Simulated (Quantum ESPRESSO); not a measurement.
Crystal: PbS (Galena).

```xyz
2
Lattice="0.0000 2.9657 2.9657 2.9657 0.0000 2.9657 2.9657 2.9657 0.0000" Properties=species:S:1:pos:R:3 pbc="T T T"
Pb    0.0000    0.0000    0.0000
S     2.9657    2.9657    2.9657
```

Program: Quantum ESPRESSO 7.5. Alike in all runs: cell as given; cutoff (eV) 762.

**Question.** Order these runs on this cell by their band gap on the k mesh, lowest first.
A. level PBE; potentials or basis PseudoDojo 0.4 FR PBE standard; spin SOC, no magnetisation; k mesh 8 × 8 × 8; smearing fermi-dirac 0.05 eV; SCF threshold 4e-10 Ry
B. level PBE0; potentials or basis SG15 PBE 1.2; spin off; k mesh 6 × 6 × 6; smearing fixed; SCF threshold 1e-07 Ry; q mesh for exact exchange 6 × 6 × 6; cutoff for exact exchange 1523.84 eV
C. level PBE; potentials or basis SG15 PBE 1.2; spin off; k mesh 6 × 6 × 6; smearing fermi-dirac 0.05 eV; SCF threshold 4e-10 Ry

**Answer.** A (0.08 eV), C (0.37 eV), B (1.33 eV).

Caveats: spin-orbit coupling is left out, which as a rule narrows the gap of such compounds by several tenths of an eV (some runs); some levels on the path didn't converge (some runs).

A k mesh can miss the band edges.

Wall time of the runs with 2 atoms in the input: PBE single point, 3.9 s on 4 MPI ranks of Intel Xeon Platinum 8488C (Sapphire Rapids); PBE band structure with spin-orbit coupling, 98 s on one thread of AMD EPYC 9B45 (Zen 5); PBE0 single point, 17 min on 4 MPI ranks of Arm Neoverse N1. Each time covers all that its run computed. The hosts were shared, so the times are rough.
